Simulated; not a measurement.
# A run on NbAs2 that went wrong

The input below was meant for crystalline NbAs2, with r2SCAN, plane waves and PAW.

```yaml
crystal:
  lattice:
    - [4.684, -1.698, 0.0]
    - [4.684, 1.698, 0.0]
    - [-3.83093, 0.0, 6.79326]
  atoms:
    - { symbol: Nb, position: [0.1574, 0.1574, 0.1965] }
    - { symbol: Nb, position: [0.8426, 0.8426, 0.8035] }
    - { symbol: As, position: [0.4059, 0.4059, 0.1084] }
    - { symbol: As, position: [0.5941, 0.5941, 0.8916] }
    - { symbol: As, position: [0.86, 0.86, 0.472] }
    - { symbol: As, position: [0.14, 0.14, 0.528] }
basis:
  ecutwfc: 500
kpoints:
  mp_grid: { grid: [1, 1, 1] }
hamiltonian:
  xc: r2scan
scf:
  occupations: { method: gaussian, width: 0.1 }
output:
  forces: true
  stress: true
  eigenvalues: true
```

Command:

```bash
dft run input.yaml --threads 1 --pin off --max-ram 2560MiB --backend cpu --events-out ev --progress --plain --runs-dir out
```

Output, shortened (HF is the Harris–Foulkes energy, dr2 the density residual in eV):

```text
Pseudopotential: Nb, paw, valence charge 13, recommended cutoff 500 eV (meta_gga)
Pseudopotential: As, paw, valence charge 15, recommended cutoff 500 eV (meta_gga)
Crystal: 6 atoms, lattice volume = 108.059 Å³
Basis set: ecut = 500 eV, 2723 PW (Γ), exchange–correlation on 160×160×240 points (64 copies of the dense FFT grid, shifted against one another)
Bands: 52, of which v1, the nominal top of the filled ones, is band 43 counted from 1 (42 counted from 0)
Symmetry: 4 space group operations
Space group: C2/m (ITA 12), of the structure as read, at distance tolerance 4.8e-5 Å
k-points: 1
PAW frozen core: Nb, regenerated for the run's functional (the file was generated under x = pbe(κ = 0.804, μ = 0.2195), c = pbe(β = 0.0667))
PAW frozen core: As, regenerated for the run's functional (the file was generated under x = pbe(κ = 0.804, μ = 0.2195), c = pbe(β = 0.0667))
Initial density: superposition of atomic densities, corrected by the library's trained network
SCF iter   1: HF=-28583.997650 eV  Δρ=4.05e-2  dr2=2.84e0  dr2_τ=1.14e-1
SCF iter   2: HF=-28583.888442 eV  Δρ=2.42e-2  dr2=7.49e-1  dr2_τ=3.09e-2
SCF iter   3: HF=-28583.909053 eV  Δρ=8.09e-3  dr2=1.27e-1  dr2_τ=2.24e-2
automatic band count: iteration 3 solves 50 bands in place of 52: the levels show a gap, and the empty bands left out lie too high to hold charge; the band table lists the bands solved (type scf.n_extra_bands for more)
SCF iter   4: HF=-28583.904279 eV  Δρ=2.34e-3  dr2=6.09e-3  dr2_τ=2.77e-4
   ...
SCF iter   8: HF=-28583.904757 eV  Δρ=2.02e-5  dr2=7.24e-7  dr2_τ=1.87e-8
SCF iter   9: HF=-28583.904757 eV  Δρ=9.89e-6  dr2=1.29e-7  dr2_τ=7.11e-9
SCF iter  10: F=-28583.904757 eV  HF=-28583.904757 eV  Δρ=2.83e-6  dr2=1.13e-8  dr2_τ=6.19e-10
SCF 1 converged in 10 iterations: F = -28583.904757 eV  dr2 = 1.13e-8
SCF converged after 10 iterations
Free energy (F): -28583.904757 eV
E sigma→0 (E₀):  -28583.904757 eV
Fermi energy:    15.161749 eV
--- Forces (eV/Å), atoms counted from 1 ---
  atom   1  Nb    -2.75537361     0.00000000     0.37254594
  atom   2  Nb     2.75537361     0.00000000    -0.37254594
  atom   3  As    -0.49802152     0.00000000    -1.48615988
  atom   4  As     0.49802152     0.00000000     1.48615988
  atom   5  As    -2.97898733     0.00000000    -0.88031952
  atom   6  As     2.97898733     0.00000000     0.88031952
--- Stress (GPa, compression-positive) ---
       -6.432819      -0.000000       1.101807
       -0.000000      14.771045      -0.000000
        1.101807      -0.000000      13.365658
  P = ⅓ Tr σ = 7.2346 GPa (72.346 kbar)
```

Question: The run finished without an error. What is wrong all the same?

Answer: The fault is one k-point for a metal. One point can't sample a Fermi surface. The cure is a converged mesh.

Fix:

```diff
 kpoints:
-  mp_grid: { grid: [1, 1, 1] }
+  mp_grid: { grid: [12, 12, 6] }
```

The mended run converges, with a pressure of 1.25 GPa, a largest force of 0.171 eV/Å, no gap. The faulty run's energy lay 886 meV per atom higher.

The mended run took 5.4 min on 1 thread of AMD EPYC (Zen 3) (shared host), peak memory 1.5 GiB.